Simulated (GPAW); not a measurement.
Crystal: K2S.

```
CELL_PARAMETERS angstrom
0.00000 3.70694 3.70694
3.70694 0.00000 3.70694
3.70694 3.70694 0.00000
ATOMIC_POSITIONS crystal
K 0.25000 0.25000 0.25000
K 0.75000 0.75000 0.75000
S 0.00000 0.00000 0.00000
```

The cell is a database's computed one.

Program: GPAW 26.7.0. Alike in all runs: no spin polarisation; cell as given; k mesh 6 × 6 × 6; cutoff (eV) 600; smearing fermi-dirac 0.05 eV.

Question: Order these runs on this cell by their band gap on the k mesh, lowest first.
A. level PBEsol; potentials or basis PAW data sets generated in the run's folder for this functional, pw; band path GXWKGLUWLK,UX; band points 100
B. level TB-mBJ; potentials or basis GPAW PAW data sets for LDA (gpaw-data 1.2.1), pw
C. level r2SCAN; potentials or basis GPAW PAW data sets (gpaw-data 1.2.1), pw; band path GXWKGLUWLK,UX; band points 100
D. level LDA; potentials or basis the program's PAW data sets (release 1.2.1) made for this functional, pw; band path GXWKGLUWLK,UX; band points 100

Answer: D (2.10 eV), A (2.27 eV), C (2.75 eV), B (4.90 eV).

Caveats: a model potential gives levels but no total energy (some runs).

A k mesh can miss the band edges.

Runs at the PBE level aren't shown here.

Wall times with 3 atoms in the input: PBEsol band structure, 93 s; LDA band structure, 1.7 min; TB-mBJ single point, 2.1 min; r2SCAN band structure, 4.3 min. They ran on one thread of Intel Xeon 6975P-C (Granite Rapids). The times give a sense of scale, and aren't a controlled comparison. The hosts were shared, so the times are rough.
